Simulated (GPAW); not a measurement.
# Cd2SeS (P1) in GPAW: further runs

Runs on Cd2SeS. Level: PBEsol. Tasks: band structure.

All numbers are computed with GPAW 26.7.0; they aren't measurements. Logs are shortened: lines on timing, memory, paths and dates and some standing lists are left out, and cuts for length are marked. The log counts tension as positive stress, the text compression.

### Step 1. Starting point

The typed cell holds 4 atoms: a = 4.299 Å, b = 4.372 Å, c = 7.008 Å, α = 90.00°, β = 90.00°, γ = 121.71°.

The cell comes from a database or a generator and needn't be the stable form of this composition.

### Step 2. Band structure, PBEsol, 28.01 Å³/atom

Contents of run.py:

```python
from ase import Atoms
from ase.dft.bandgap import bandgap
from ase.io import write
from ase.units import GPa
from gpaw import GPAW, PW, setup_paths

setup_paths.insert(0, '.')

atoms = Atoms(['Cd', 'Cd', 'Se', 'S'],
              cell=[[4.2976524075, -0.0859530482, 0.0],
                    [-2.223263727, 3.7648526857, 0.0],
                    [0.0, 0.0, 7.0078730001]],
              scaled_positions=[[0.3333333333, 0.6666666667, 0.009644],
                                [0.0, 0.0, 0.490227],
                                [0.3333333333, 0.6666666667, 0.625746],
                                [0.0, 0.0, 0.122382]],
              pbc=True)

calc = GPAW(mode=PW(600),
            xc='PBEsol',
            kpts={'size': (5, 5, 3), 'gamma': True},
            occupations={'name': 'fermi-dirac', 'width': 0.05},
            nbands=31,
            convergence={'density': 1e-05, 'energy': 1e-05},
            maxiter=150,
            txt='gpaw.txt')
atoms.calc = calc
energy = atoms.get_potential_energy()
forces = atoms.get_forces()
stress = atoms.get_stress()
calc.write('gs.gpw')
write('result.traj', atoms)
print(f'Energy: {energy:.6f} eV')
print('Forces (eV/A):')
print(forces.round(4))
print('Stress (GPa):', (stress / GPa).round(3))
print('Fermi level:', round(calc.get_fermi_level(), 4), 'eV')
print(f'Gap: {bandgap(calc)[0]:.4f} eV, direct: {bandgap(calc, direct=True)[0]:.4f} eV')

path = atoms.cell.bandpath('GYHCEM1AXH1,MDZ,YD', npoints=80, eps=1e-4)
bs_calc = calc.fixed_density(kpts=path, symmetry='off', nbands=52,
                             convergence={'bands': 'CBM+6.0', 'eigenstates': 1e-6}, txt='bands.txt')
bs = bs_calc.band_structure()
bs.write('bs.json')
print(f'Gap on the path: {bandgap(bs_calc)[0]:.4f} eV')
```

Potentials or basis: PAW data sets generated in the run's folder for this functional, pw.

Launch:

```console
$ gpaw-setup -f PBEsol Cd S Se
$ OMP_NUM_THREADS=1 python run.py
```

gpaw.txt:

```text
__  _  _
 | _ |_)|_||  |
 |__||  | ||/\| - 26.7.0

Input parameters:
  mode=PW(ecut=600.0),
  convergence={'density': 1e-05, 'energy': 1e-05},
  kpts=MonkhorstPack(size=(5, 5, 3), gamma=True),
  maxiter=150,
  nbands=31,
  occupations=Occupations(name='fermi-dirac', width=0.05),
  xc=XC(name='PBEsol')

Diagonalizing LCAO Hamiltonian
Converting LCAO to pw mode

         Se

       Cd

       S Cd

Atoms  # Å, Bohr magnetons
|   | symbol |         x |        y |        z |    initial magnetic moments |
|---|--------|-----------|----------|----------|-----------------------------|
| 0 |     Cd | -0.049625 | 2.481251 | 0.067584 | ( 0.0000,  0.0000,  0.0000) |
| 1 |     Cd |  0.000000 | 0.000000 | 3.435449 | ( 0.0000,  0.0000,  0.0000) |
| 2 |     Se | -0.049625 | 2.481251 | 4.385148 | ( 0.0000,  0.0000,  0.0000) |
| 3 |      S |  0.000000 | 0.000000 | 0.857638 | ( 0.0000,  0.0000,  0.0000) |

Unit cell  # Å
| periodic |         x |         y |        z |  lengths |     angles |
|----------|-----------|-----------|----------|----------|------------|
|      yes |  4.297652 | -0.085953 | 0.000000 | 4.298512 |  90.000000 |
|      yes | -2.223264 |  3.764853 | 0.000000 | 4.372301 |  90.000000 |
|      yes |  0.000000 |  0.000000 | 7.007873 | 7.007873 | 121.708948 |

Number of symmetries: 1
Symmetry operations  # r_c * U_cc + t_c -> r_c
|   | kind |            matrix            |
|---|------|------------------------------|
| 0 |  E   |  1, 0, 0,  0, 1, 0,  0, 0, 1 |

BZ-sampling:
  Number of BZ points: 75
  Number of IBZ points: 38

  Monkhorst-Pack size: [5, 5, 3]
  Monkhorst-Pack shift: [0, 0, 0]

K-points  # in reciprocal-cell coordinates
|     |                                coordinates |     weight |
|-----|--------------------------------------------|------------|
|   0 | (  0.00000000,   0.00000000,   0.00000000) | 0.01333333 |
|   1 | (  0.00000000,   0.00000000,   0.33333333) | 0.02666667 |
|   2 | (  0.00000000,   0.20000000,  -0.33333333) | 0.02666667 |
|   3 | (  0.00000000,   0.20000000,   0.00000000) | 0.02666667 |
|   4 | (  0.00000000,   0.20000000,   0.33333333) | 0.02666667 |
|   5 | (  0.00000000,   0.40000000,  -0.33333333) | 0.02666667 |
|   6 | (  0.00000000,   0.40000000,   0.00000000) | 0.02666667 |
|   7 | (  0.00000000,   0.40000000,   0.33333333) | 0.02666667 |
|   8 | (  0.20000000,  -0.40000000,  -0.33333333) | 0.02666667 |
|   9 | (  0.20000000,  -0.40000000,   0.00000000) | 0.02666667 |
| ... |                                            |            |
|  37 | (  0.40000000,   0.40000000,   0.33333333) | 0.02666667 |

Plane wave coefficients: 3760
Cutoff: 600.0 eV

Spin-components: 1 (collinear spins)
Bands:           31
Projectors:      22
Spin-degeneracy: 2
Datatype:        complex128

Parallelization:
  kpt:    1
  domain: 1
  band:   1

Density:
  Valence electrons: 36.0
  Components: 1
  Grid points: [25 25 40]
  Charge: 0.0  # |e|

Potential:
  Grid points: [25 25 40]

species:
  Cd:
    name:    Cadmium
    Z:       48.0
    valence: 12
    core:    36
    charge:  0.0  # [|e|]
    compensation charges:
      type: gauss
      rc: 0.38  # [Å]
      lmax: 2
    cutoffs:
      filter: 2.12  # [Å]
      core: 2.62  # [Å]
    projectors
    | kind |    occ | energy [eV] | rcut [Å] |
    |------|--------|-------------|----------|
    |   5s |  2.000 |      -5.696 |    1.191 |
    |   5p |  0.000 |      -1.145 |    1.228 |
    |   4d | 10.000 |     -11.735 |    1.164 |
    |    s |        |      21.516 |    1.191 |
    |    p |        |      26.066 |    1.228 |
    |    d |        |      15.476 |    1.164 |

    Using partial waves for Cd as LCAO basis

  Se:
    name:    Selenium
    Z:       34.0
    valence: 6
    core:    28
    charge:  0.0  # [|e|]
    compensation charges:
      type: gauss
      rc: 0.27  # [Å]
      lmax: 2
    cutoffs:
      filter: 1.77  # [Å]
      core: 2.67  # [Å]
    projectors
    | kind |    occ | energy [eV] | rcut [Å] |
    |------|--------|-------------|----------|
    |   4s |  2.000 |     -17.281 |    0.847 |
    |   4p |  4.000 |      -6.511 |    1.005 |
    |    s |        |       9.930 |    0.847 |
    |    p |        |      20.700 |    1.005 |
    |    d |        |       0.000 |    0.847 |

    Using partial waves for Se as LCAO basis

  S:
    name:    Sulfur
    Z:       16.0
    valence: 6
    core:    10
    charge:  0.0  # [|e|]
    compensation charges:
      type: gauss
      rc: 0.24  # [Å]
      lmax: 2
    cutoffs:
      filter: 1.77  # [Å]
      core: 1.66  # [Å]
    projectors
    | kind |    occ | energy [eV] | rcut [Å] |
    |------|--------|-------------|----------|
    |   3s |  2.000 |     -17.192 |    0.974 |
    |   3p |  4.000 |      -6.978 |    0.979 |
    |    s |        |      10.020 |    0.974 |
    |    p |        |      20.234 |    0.979 |
    |    d |        |       0.000 |    0.900 |

    Using partial waves for S as LCAO basis

Reference energy: -381103.151634  # eV

eigensolver:
  PPCG
  Converge bands: occupied
  niter=2

density mixing:
  MSR1-Mixer
  Pratt-step length: 0.05
  Maximum mixing coefficient: 0.75
  Old densities: 10
  SVD Regularization: 0.005
  Good broyden scale: 1.0
  Trust region scale: 1.0
  Backstep threshold: 4.0
  History deletion threshold: 6.0
  Fourier metric: weight=20.0, sigma=0.015

occupation numbers:
  Fermi-Dirac:
    width: 0.0500  # eV

poisson solver:
  ecut: 4800.0  # eV

xc functional:
  name: PBEsol with 2 nearest neighbor stencil

convergence criteria:
- Maximum integral of absolute [dens]ity change: 1e-05 electrons / valence electron
- Maximum [total energy] change in last 3 cyles: 1e-05 eV / valence electron
- Maximum integral of absolute [eigenst]ate change: 4e-08 eV^2 / valence electron
maximum number of iterations: 150

SCF iterations
|iter     | |      energy | eigst |  dens |
|---------|-|-------------|-------|-------|
|iter:   1| |  -14.119485 | -0.54 |       |
|iter:   2| |  -13.932283 | -2.31 | -1.16 |
|iter:   3| |  -13.277638 | -1.46 | -1.20 |
|iter:   4| |  -13.270105 | -3.36 | -1.76 |
|iter:   5| |  -13.268372 | -3.74 | -2.22 |
|iter:   6| |  -13.268377 | -5.20 | -3.01 |
|iter:   7| |  -13.268379c| -6.33 | -3.46 |
|iter:   8| |  -13.268380c| -7.09 | -3.77 |
|iter:   9| |  -13.268380c| -8.04c| -4.66 |
|iter:  10| |  -13.268380c| -8.57c| -5.07c|

Converged in 10 steps
Energy contributions relative to reference atoms: (reference = -381103.151634)

Energy contributions:
  Kinetic:          26.413781
  Coulomb:         -24.842672
  Zero:              0.209921
  External:          0.000000
  Xc:              -15.049338
  Entropy:          -0.000144
  Spinorbit:         0.000000
  ----------------------------
  Free energy:     -13.268452
  Extrapolated:    -13.268380

dipole moment: (-16.167073, -22.391849, -24.515245)  # |e|*Ang

Fermi level: 3.316
Eigenvalues  # (at kpt = [0.000, 0.000, 0.000])
| band index |      eig [eV] | occ [0-2] |
|------------|---------------|-----------|
|          0 |        -9.287 |     2.000 |
|        ... |               |           |
|         10 |        -4.268 |     2.000 |
|         11 |        -4.024 |     2.000 |
|         12 |        -1.222 |     2.000 |
|         13 |         2.075 |     2.000 |
|         14 |         2.171 |     2.000 |
|         15 |         2.842 |     2.000 |
[... 8 lines left out ...]
|         24 |        10.236 |     0.000 |
|         25 |        10.259 |     0.000 |
|        ... |               |           |
|         30 |        13.914 |     0.000 |

Gap: 0.486 eV
Transition (v -> c):
  (s=0, k=0, n=17, [0.00, 0.00, 0.00]) -> (s=0, k=0, n=18, [0.00, 0.00, 0.00])
No difference between direct/indirect transitions

Forces  # eV/Ang
|        x |        y |        z |
|----------|----------|----------|
| -0.10495 | -0.01203 |  0.01142 |  # Cd   0
|  0.16859 |  0.01188 | -0.04457 |  # Cd   1
| -0.21791 | -0.01202 |  0.01135 |  # Se   2
|  0.15430 |  0.01217 |  0.02182 |  # S    3

Stress tensor  # eV/Ang^3
|         x |         y |        z |
|-----------|-----------|----------|
|  0.018539 | -0.007666 | 0.000555 |
| -0.007666 |  0.018847 | 0.000017 |
|  0.000555 |  0.000017 | 0.019585 |

# Writing to gs.gpw (mode='')
```

It took 3.1 min on 1 thread of Arm Neoverse V2, shared host; peak memory 0.64 GiB.

What came out:

| Quantity | Value |
| --- | --- |
| Free energy | -13.2685 eV |
| Pressure | -3.0 GPa |
| Largest force | 0.219 eV/Å |
| Band gap on the k mesh | 0.49 eV, direct |
| Band gap along the path | 0.49 eV, direct |

Caveat: the density grid can change from cell to cell, which puts small steps into energies and stress.

### Step 3. Band structure, PBEsol, 28.02 Å³/atom

run.py, as its differences from that of step 2:

```diff
@@ -9,4 +9,4 @@
 atoms = Atoms(['Cd', 'Cd', 'Se', 'S'],
-              cell=[[4.2976524075, -0.0859530482, 0.0],
-                    [-2.223263727, 3.7648526857, 0.0],
+              cell=[[4.2976524075, -0.0429765241, 0.0],
+                    [-2.1860449654, 3.7433644236, 0.0],
                     [0.0, 0.0, 7.0078730001]],
```

Potentials or basis: PAW data sets generated in the run's folder for this functional, pw.

Launch:

```console
$ gpaw-setup -f PBEsol Cd S Se
$ OMP_NUM_THREADS=1 python run.py
```

Run time: 3 min. Hardware: 1 thread of Arm Neoverse V2, shared host; peak memory 0.64 GiB.

It converged, with:

```yaml
Free_energy: -13.2807 eV
Pressure: -3.1 GPa
Largest_force: 0.109 eV/Å
Band_gap_on_the_k_mesh: 0.52 eV, direct
Band_gap_along_the_path: 0.52 eV, direct
```

Caveat: the density grid can change from cell to cell, which puts small steps into energies and stress.
